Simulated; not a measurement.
The system is Mo2N.

```
Mo N
1.0
     1.44078    0.83184    5.00210
    -1.44078    0.83184    5.00210
     0.00000   -1.66367    5.00210
Mo N
2 1
Direct
  0.75711 0.75711 0.75711
  0.24289 0.24289 0.24289
  0.00000 0.00000 0.00000
```

The cell comes from a database or a generator and needn't be the stable form of this composition.

Program: an electronic-structure code. Alike in all runs: potentials or basis all-electron LAPW, scalar-relativistic; no spin polarisation; cell as given; k mesh 11 × 11 × 11; smearing fermi-dirac 0.05 eV; basis error allowed 0.002 eV/atom.

Question: Order these runs on this cell by their pressure, lowest first.
A. level PBEsol+U; U Mo d U = 6 eV; cutoff (eV) 311
B. level PBEsol+U; U Mo d U = 8 eV; cutoff (eV) 311
C. level PBEsol; cutoff (eV) 311
D. level LDA; cutoff (eV) 310

Answer: D (-12.3 GPa), C (-7.0 GPa), A (-4.7 GPa), B (-0.9 GPa).

Caveats: U is the effective U less J, on atomic orbitals that reach past the spheres (some runs); U without spin polarisation on a metal has little footing (some runs).

Not every run made on this cell is shown here.

Cost: 4 timed runs behind this (inputs of 3 atoms) needed 34 to 59 s of wall time each, on 2 threads of Arm Neoverse V1 or Arm Neoverse V2. For example: LDA band structure, 34 s. The hosts were shared, so the times are rough. The program was a development build.
